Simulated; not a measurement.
The system is Ta2O5.

```
Ta O
1.0
     4.41862   -3.32676    0.00000
     4.41862    3.32676    0.00000
    -4.17589    0.00000    4.45973
Ta O
2 5
Direct
  0.79473 0.76807 0.88091
  0.23193 0.20527 0.11909
  0.01684 0.50278 0.03111
  0.10721 0.08208 0.27369
  0.91792 0.89279 0.72631
  0.49722 0.98316 0.96889
  0.54314 0.45686 0.50000
```

The cell comes from a database or a generator and needn't be the stable form of this composition.

| Quantity | Value |
| --- | --- |
| Program | unnamed code |
| Task | relaxation of cell and atoms |
| Functional | PBEsol |
| Potentials or basis | built-in PAW |
| Cutoff | 420 eV (not typed: the program's choice for these potentials) |
| k mesh | 6 × 6 × 6 |
| Occupations | fermi-dirac, width 0.05 eV |
| Spin | no spin polarisation |

At the start: volume 18.73 Å³/atom.

Where does the relaxation end?

It ends after 14 steps and the volume is 17.97 Å³/atom (-4.1 %); space group C2/m (No. 12, to 0.05 Å).

Step by step:
```csv
step,energy change (eV),largest force (eV/Å),volume (Å³)
1,0.0000,0.5868,131.11
2,-0.0654,0.2363,126.72
3,-0.0687,0.1619,127.44
4,-0.0717,0.0771,127.43
5,-0.0867,0.0686,127.14
6,-0.0874,0.0228,127.08
7,-0.0876,0.0009,127.04
8,-0.0780,0.0009,127.04
9,-0.0798,0.0093,126.65
10,-0.0814,0.0020,126.23
11,-0.0790,0.0017,126.23
12,-0.0805,0.0051,125.83
13,-0.0807,0.0011,125.79
14,-0.0793,0.0010,125.79
```

Final structure:
```
CELL_PARAMETERS angstrom
4.28793 -3.34584 0.08757
4.28793 3.34584 0.08757
-3.96399 0.00000 4.30288
ATOMIC_POSITIONS crystal
Ta 0.79658 0.76544 0.88062
Ta 0.23456 0.20342 0.11938
O 0.01557 0.48442 0.99998
O 0.10618 0.07503 0.27779
O 0.92497 0.89382 0.72221
O 0.51558 0.98443 0.00002
O 0.51556 0.48444 0.50000
```

Caveat: the plane-wave basis is chosen anew once the cell has moved, so the energies of steps on either side of that aren't comparable; the pressure holds a Pulay correction of +0.5 GPa for the finite cutoff; the PAW data sets come from PBE, with cores solved anew for the run's functional, which leaves a small shift of forces and pressure.

Run time: the PBEsol cell relaxation behind this (7 atoms in its input) took 2.9 min of wall time on 4 threads of Arm Neoverse N1, with a peak memory of 0.7 GiB. Command: `dft run input.yaml --threads 4 --pin off --max-ram 11264MiB --backend cpu --events-out ev --progress --plain --runs-dir out`. The host was shared with other jobs. The program was a development build.
